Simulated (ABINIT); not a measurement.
TePtSe:

```
CELL_PARAMETERS angstrom
3.90767 0.00000 0.00000
-1.95383 3.38414 0.00000
0.00000 0.00000 5.34241
ATOMIC_POSITIONS crystal
Pt 0.33333 0.66667 0.99249
Te 0.00000 0.00000 0.25261
Se 0.66667 0.33333 0.75490
```

The cell comes from a database or a generator and needn't be the stable form of this composition.

Base run:

| Item | Value |
| --- | --- |
| Program | ABINIT 10.8.3 (patched build) |
| Functional | LDA |
| Potentials or basis | PseudoDojo NC SR LDA v0.4.1 standard |
| Cutoff | 1088 eV |
| k mesh | 6 × 6 × 4 |
| Occupations | fermi-dirac, width 0.05 eV |
| Spin | no spin polarisation |

Its results: band gap on the k mesh none (metal or under the smearing width); pressure -4.5 GPa; largest force 0.202 eV/Å.

Problem. The run is repeated on the same cell with these changes: functional from LDA to LDA-PZ; potentials or basis from PseudoDojo NC SR LDA v0.4.1 standard to JTH PAW LDA v2.0; cutoff from 1088 eV to 435 eV; valence electrons from 50 to 22. What comes out?

Solution. Band gap on the k mesh none (metal or under the smearing width); pressure -3.8 GPa; largest force 0.247 eV/Å.

Not every run made on this cell is shown here.

Wall-clock times with 3 atoms in the input: LDA-PZ single point, 14 s on one thread; LDA single point, 32 s on 4 MPI ranks. They ran on AMD EPYC 9R45 (Zen 5). Launch command of the longer: `mpirun --bind-to none -np 4 abinit run.abi > log 2>&1`. Each time covers all that its run computed. The hosts were shared, so the times are rough.
